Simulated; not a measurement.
## Nb3Au under changes of volume

One of the cells (17.729 Å³/atom); the others are scaled copies at fixed shape and fractional positions:

```
Au Nb
1.0
     5.21500    0.00000    0.00000
     0.00000    5.21500    0.00000
     0.00000    0.00000    5.21500
Au Nb
2 6
Cartesian
  2.6075 2.6075 2.6075
  0.0000 0.0000 0.0000
  0.0000 2.6075 1.3037
  0.0000 2.6075 3.9112
  2.6075 1.3037 0.0000
  3.9112 0.0000 2.6075
  2.6075 3.9112 0.0000
  1.3037 0.0000 2.6075
```

* Program: an electronic-structure code
* Functional: PBEsol
* Potentials or basis: built-in PAW
* Cutoff: 420 eV (not typed: the program's choice for these potentials)
* k mesh: 5 × 5 × 5
* Occupations: fermi-dirac, width 0.05 eV
* Spin: no spin polarisation

```tsv
volume (Å³/atom)	energy over the lowest point (meV/atom)	pressure (GPa)
16.665	17.65	8.8
17.019	?	?
17.374	0.00	-0.2
17.729	5.08	-4.0
18.083	18.15	-7.5
18.438	38.36	-10.5
18.792	64.96	-13.3
```

What does the run at 17.019 Å³/atom give?

Energy over the lowest point 3.83 meV/atom; pressure 4.1 GPa.

Worked out: A Birch-Murnaghan fit of order 3 (a polynomial in V^(-2/3)) to the other rows has its minimum at 17.34 Å³/atom with B0 = V·E''(V) = 199 GPa and B' = 4.4. It gives 3.86 meV/atom at 17.019 Å³/atom, against the run's 3.83, and -dE/dV = 3.9 GPa, against 4.1.

Energies are extrapolated to zero smearing.

Caveats: the PAW data sets come from PBE, with cores solved anew for the run's functional, which leaves a small shift of forces and pressure.

Time and hardware: 7 timed runs behind this (PBEsol single point; inputs of 8 atoms) took 1.7 to 2.5 s of wall time each (median 2.2 s), on 4 threads of Arm Neoverse V1. Launch command: `dft run input.yaml --threads 4 --pin off --max-ram 11264MiB --backend cpu --events-out ev --progress --plain --runs-dir out`. The hosts were shared, and the program was a development build.
